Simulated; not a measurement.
# Debugging a calculation of TiCo2

Intended: TiCo2, PBEsol, plane waves and PAW. The input:

```yaml
crystal:
  lattice:
    - [0.0, 1.773801304, 1.773801304]
    - [1.773801304, 0.0, 1.773801304]
    - [1.773801304, 1.773801304, 0.0]
  atoms:
    - { symbol: Ti, position: [0.5, 0.5, 0.5], spin: -0.31 }
    - { symbol: Ti, position: [0.75, 0.75, 0.75], spin: -0.31 }
    - { symbol: Co, position: [0.125, 0.125, 0.125], spin: 0.82 }
    - { symbol: Co, position: [0.625, 0.125, 0.125], spin: 0.82 }
    - { symbol: Co, position: [0.125, 0.125, 0.625], spin: 0.82 }
    - { symbol: Co, position: [0.125, 0.625, 0.125], spin: 0.82 }
basis:
  ecutwfc: 420
kpoints:
  mp_grid: { grid: [10, 10, 10] }
hamiltonian:
  xc: pbesol
scf:
  occupations: { method: gaussian, width: 0.1 }
  max_iter: 82
output:
  forces: true
  stress: true
  eigenvalues: true
  populations: true
magnetization:
  spin_polarized: true
```

Command:

```bash
dft run input.yaml --threads 1 --pin off --max-ram 2560MiB --backend cpu --events-out ev --progress --plain --runs-dir out
```

Output, shortened (HF is the Harris–Foulkes energy, dr2 the density residual in eV):

```text
Pseudopotential: Ti, paw, valence charge 12, recommended cutoff 420 eV (normal)
Pseudopotential: Co, paw, valence charge 17, recommended cutoff 420 eV (normal)
Crystal: 6 atoms, lattice volume = 11.162 Å³
Basis set: ecut = 420 eV, 229 PW (Γ), exchange–correlation on 36×36×36 points (8 copies of the dense FFT grid, shifted against one another)
Bands: 58, of which v1, the nominal top of the filled ones, is band 46 counted from 1 (45 counted from 0)
Symmetry: 48 space group operations
Space group: Fd-3m (ITA 227), of the structure as read, at distance tolerance 2.2e-5 Å
k-points: 47 of 1000
PAW frozen core: Ti, regenerated for the run's functional, and the local potential with it (the file was generated under x = pbe(κ = 0.804, μ = 0.2195), c = pbe(β = 0.0667))
PAW frozen core: Co, regenerated for the run's functional, and the local potential with it (the file was generated under x = pbe(κ = 0.804, μ = 0.2195), c = pbe(β = 0.0667))
Initial density: superposition of atomic densities
Starting moments: Σ|m| = 3.9 μB on 6 of 6 sites
SCF iter   1: HF=-23051.323643 eV  Δρ=1.10e0 (↑8.09e-1 ↓1.10e0) dr2=9.54e1  dr2_m=5.31e0  M=0.083 μB ∫|m|=0.122 μB
spin=Collinear: Kerker preconditioning applied to the charge; magnetization (m = ρ↑ − ρ↓) channel mixes plain (no charge-response kernel on spin).
SCF iter   2: HF=-23638.674048 eV  Δρ=6.98e-1 (↑5.05e-1 ↓6.98e-1) dr2=3.66e1  dr2_m=2.74e0  M=0.053 μB ∫|m|=0.075 μB
SCF iter   3: HF=-24565.535692 eV  Δρ=2.26e-1 (↑1.71e-1 ↓2.26e-1) dr2=4.09e0  dr2_m=1.76e-1  M=0.016 μB ∫|m|=0.021 μB
SCF iter   4: HF=-24738.045856 eV  Δρ=1.04e-1 (↑1.04e-1 ↓9.92e-2) dr2=2.75e0  dr2_m=9.61e-4  M=-0.001 μB ∫|m|=0.003 μB
   ...
SCF iter  10: HF=-24738.645333 eV  Δρ=2.75e-5 (↑2.75e-5 ↓2.69e-5) dr2=1.74e-7  dr2_m=1.18e-9  M=0.000 μB ∫|m|=0.000 μB
SCF iter  11: HF=-24738.645333 eV  Δρ=7.27e-6 (↑7.27e-6 ↓6.93e-6) dr2=1.54e-8  dr2_m=4.99e-12  M=0.000 μB ∫|m|=0.000 μB
SCF iter  12: F=-24738.645333 eV  HF=-24738.645333 eV  Δρ=1.78e-6 (↑1.71e-6 ↓1.78e-6) dr2=8.76e-10  dr2_m=8.54e-13  M=0.000 μB ∫|m|=0.000 μB
Error: refused after 12 iterations: one_centre_occupation = 2.47e0 (threshold 2.00e0); read on the Co atom at site 3 (counted from 0), in its partial waves of l = 1. The loop had accepted its state. The figure is how many electrons the atom's PAW partial-wave expansion lays in one spin orbital inside its sphere …
```

Question: What is the cause?
A. Plain mixing at a large step in a long cell
B. An unconverged density accepted at the iteration limit
C. Lattice vectors converted from bohr twice
D. A Hubbard U on a species that isn't in the cell
E. A Hubbard U on a shell that the atom lacks

Answer: C. Every length is 0.529 of its true value, so the cell is crushed to 15 % of its volume. The cure is the vectors in angstrom.

Mended input, as a difference (which also takes the iteration limit of the reference run):

```diff
 crystal:
   lattice:
-    - [0.0, 1.773801304, 1.773801304]
-    - [1.773801304, 0.0, 1.773801304]
-    - [1.773801304, 1.773801304, 0.0]
+    - [0.0, 3.352, 3.352]
+    - [3.352, 0.0, 3.352]
+    - [3.352, 3.352, 0.0]
   atoms:
-    - { symbol: Ti, position: [0.5, 0.5, 0.5], spin: -0.31 }
-    - { symbol: Ti, position: [0.75, 0.75, 0.75], spin: -0.31 }
-    - { symbol: Co, position: [0.125, 0.125, 0.125], spin: 0.82 }
-    - { symbol: Co, position: [0.625, 0.125, 0.125], spin: 0.82 }
-    - { symbol: Co, position: [0.125, 0.125, 0.625], spin: 0.82 }
-    - { symbol: Co, position: [0.125, 0.625, 0.125], spin: 0.82 }
+    - { symbol: Ti, position: [0.5, 0.5, 0.5], spin: -0.33 }
+    - { symbol: Ti, position: [0.75, 0.75, 0.75], spin: -0.33 }
+    - { symbol: Co, position: [0.125, 0.125, 0.125], spin: 0.85 }
+    - { symbol: Co, position: [0.625, 0.125, 0.125], spin: 0.85 }
+    - { symbol: Co, position: [0.125, 0.125, 0.625], spin: 0.85 }
+    - { symbol: Co, position: [0.125, 0.625, 0.125], spin: 0.85 }
 scf:
-  max_iter: 82
```

The mended run converges, with a pressure of -11.67 GPa, no gap, site moments (μB) Ti -0.28 (×2), Co +0.74 (×4).

The mended run took 23 s on 1 thread of Intel(R) Xeon(R) 6975P-C (Granite Rapids), with other jobs on the host, peak memory 0.67 GiB.